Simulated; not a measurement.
## SiO$_{2}$: checking an input

We look at SiO$_{2}$: a measured crystal structure (space group I-42d), with 6 atoms per cell. Source: COD entry 9006285, which need not be the ambient phase.

Computed with DFT, PBE, PAW, plane waves, scalar-relativistic in a development build ahead of 0.2.0.

```yaml
crystal:
  lattice:
    - [-2.37405, 2.37405, 3.744]
    - [2.37405, -2.37405, 3.744]
    - [2.37405, 2.37405, -3.744]
  atoms:
    - { symbol: Si, position: [0.0, 0.0, 0.0] }
    - { symbol: Si, position: [0.75, 0.25, 0.5] }
    - { symbol: O, position: [0.99838, 0.625, 0.87338] }
    - { symbol: O, position: [0.375, 0.24838, 0.37338] }
    - { symbol: O, position: [0.75162, 0.125, 0.12662] }
    - { symbol: O, position: [0.875, 0.00162, 0.62662] }
hamiltonian:
  xc: pbe
  pseudopotentials: { kind: paw }
basis:
  ecutwfc: 420
kpoints:
  mp_grid: { grid: [5, 5, 6] }
scf:
  occupations: { method: fermi_dirac, width: 0.02 }
  lower_state_search: "off"
  algorithm: density_mixing
  max_iter: 70
  mixing: { algorithm: broyden, ndim: 8, beta: 2.0 }
output:
  forces: true
  stress: true
```

Gaps of semilocal functionals run low against measured ones.

The run was started with:
```sh
dft run input.yaml --threads 2 --pin off --max-ram 5120MiB --backend cpu --events-out ev --progress --plain --runs-dir out
```

Machine: 2 threads of Intel(R) Xeon(R) 6975P-C (Granite Rapids), with other jobs on the host.

Problem. Does the program run this input?

Solution. No, it refuses it: invalid value for `scf.mixing.beta`: must be finite and in (0, 1]; got 2

Problem. What has to change?

Solution. The setting at fault is “Broyden, β 2.0, history 8”: with the default settings (MSR1 mixing, preconditioner none) the same cell converges in 6 iterations, with a gap of 6.04 eV on the k-mesh. Changes that cure it: β lowered to 0.5 (6 iterations).
